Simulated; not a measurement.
## Field gradients at the nuclei in CdTe

The cell is a computed structure from the Materials Project (it need not be an observed phase).

```yaml
crystal:
  lattice:
    - [4.63327, 0.00000, 0.00000]
    - [-2.31663, 4.01253, 0.00000]
    - [0.00000, 0.00000, 7.60243]
  atoms:
    - { symbol: Cd, position: [0.33333, 0.66667, 0.00036] }
    - { symbol: Cd, position: [0.66667, 0.33333, 0.50036] }
    - { symbol: Te, position: [0.33333, 0.66667, 0.37464] }
    - { symbol: Te, position: [0.66667, 0.33333, 0.87464] }
```

Atom numbers follow the list; atoms alike are taken as one site, whose name carries the number of the first.

All values are calculated (DFT, PBE, plane waves and PAW, scalar-relativistic, 420 eV cutoff, Γ-centred 7×7×4 k-points, Fermi–Dirac smearing 0.02 eV), not measured.

C_Q = eQV_zz/h, which is 24.18 MHz for Q = 1 b and V_zz = 10²¹ V/m²; η = (V_xx − V_yy)/V_zz.

(1) Which values are expected at the nuclei?

## Answers

(1) 

```json
{"site": "Cd", "atoms (order as listed)": "1, 2", "first shell": "4 Te at 2.84–2.85 Å", "V_zz (10²¹ V/m²)": "0.083", "η": "0.00", "C_Q (MHz)": "–"}
{"site": "Te", "atoms (order as listed)": "3, 4", "first shell": "4 Cd at 2.84–2.85 Å", "V_zz (10²¹ V/m²)": "0.90", "η": "0.00", "C_Q (MHz)": "–"}
```

An axis of threefold or higher order runs through Cd and Te, so V_zz lies along it and η is zero.

Cd, Te have no stable isotope with a ground-state quadrupole moment in the table, so no C_Q is given.

Without spin–orbit coupling the gradients at and beside Te can be off by some per cent, at some sites by more. With a gap of 0.7 eV on this mesh, small gradients can still move by 0.1 × 10²¹ V/m² or more as the k-mesh gets denser.

The run took 15 s of wall time (15 s of CPU time) and 0.46 GiB at its peak, on 1 thread of Arm Neoverse V2 (aarch64; 8 cores open to the job, memory cap 3.0 GiB, no GPU), a shared host with a load of 0.2 a core.
